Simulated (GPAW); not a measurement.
Wanted: an ASE script for a GPAW 26.7.0 run.

- Task: equation of state
- Functional: LDA
- Potentials or basis: the program's PAW data sets (release 1.2.1) made for this functional
- Cutoff: 800 eV
- Basis: pw
- k mesh: 7 × 7 × 3
- Occupations: fermi-dirac, width 0.05 eV
- Spin: collinear spin, ferromagnetic start
- Starting moments: [3.0, 1.0, 0.0, 0.0, 0.0, 0.0] μB
- Maxiter: 150
- Eos scales: [0.94, 0.96, 0.98, 1.0, 1.02, 1.04, 1.06]

The system is TiCrB4.

```
Cr Ti B
1.0
     3.01633    0.00000    0.00000
    -1.50816    2.61221    0.00000
     0.00000    0.00000    6.13163
Cr Ti B
1 1 4
Cartesian
  0.0000 0.0000 0.0000
  0.0000 0.0000 3.0658
  1.5082 0.8707 1.4741
  1.5082 0.8707 4.6575
  0.0000 1.7415 1.4741
  0.0000 1.7415 4.6575
```

The cell comes from a database or a generator and needn't be the stable form of this composition.

The input as run:

run.py

```python
from ase import Atoms
from ase.eos import EquationOfState
from ase.io import Trajectory
from ase.units import GPa
from gpaw import GPAW, PW

atoms = Atoms(['Cr', 'Ti', 'B', 'B', 'B', 'B'],
              cell=[[3.0163260251, 0.0, 0.0],
                    [-1.5081630125, 2.6122149638, 0.0],
                    [0.0, 0.0, 6.13163]],
              scaled_positions=[[0.0, 0.0, 0.0],
                                [0.0, 0.0, 0.5],
                                [0.6666666667, 0.3333333333, 0.24041],
                                [0.6666666667, 0.3333333333, 0.75959],
                                [0.3333333333, 0.6666666667, 0.24041],
                                [0.3333333333, 0.6666666667, 0.75959]],
              pbc=True)
atoms.set_initial_magnetic_moments([3.0, 1.0, 0.0, 0.0, 0.0, 0.0])

traj = Trajectory('eos.traj', 'w')
volumes, energies = [], []
for x in [0.94, 0.96, 0.98, 1.0, 1.02, 1.04, 1.06]:
    a = atoms.copy()
    a.set_cell(atoms.cell * x**(1 / 3), scale_atoms=True)
    calc = GPAW(mode=PW(800),
                xc='LDA',
                kpts={'size': (7, 7, 3), 'gamma': True},
                occupations={'name': 'fermi-dirac', 'width': 0.05},
                nbands=32,
                convergence={'density': 1e-05, 'energy': 1e-05},
                maxiter=150,
                txt=f'eos-{x:.2f}.txt')
    a.calc = calc
    energies.append(a.get_potential_energy(force_consistent=True))
    volumes.append(a.get_volume())
    p = -a.get_stress()[:3].mean() / GPa
    calc.write(f'eos-{x:.2f}.gpw')
    traj.write(a)
    print(f'{x:.2f} {volumes[-1]:10.4f} A^3 {energies[-1]:14.6f} eV {p:9.3f} GPa', flush=True)

v0, e0, B = EquationOfState(volumes, energies, eos='birchmurnaghan').fit()
print(f'V0 = {v0:.4f} A^3, E0 = {e0:.6f} eV, B0 = {B / GPa:.2f} GPa')
```

Potentials or basis: the program's PAW data sets (release 1.2.1) made for this functional, pw.

The run is started by

```bash
$ OMP_NUM_THREADS=1 python run.py
```

It gave:

```yaml
Equilibrium_volume: 7.67 Å³/atom
Bulk_modulus_at_fixed_shape_and_positions: 304 GPa
Pressure_derivative_of_the_bulk_modulus: 6.1
```

Caveat: the cell was scaled at fixed shape and fractional positions, which overstates the stiffness of a crystal with free parameters, most of all of layers and chains.

It took 11 min on 1 thread of Arm Neoverse V2 (shared host), peak memory 0.42 GiB.
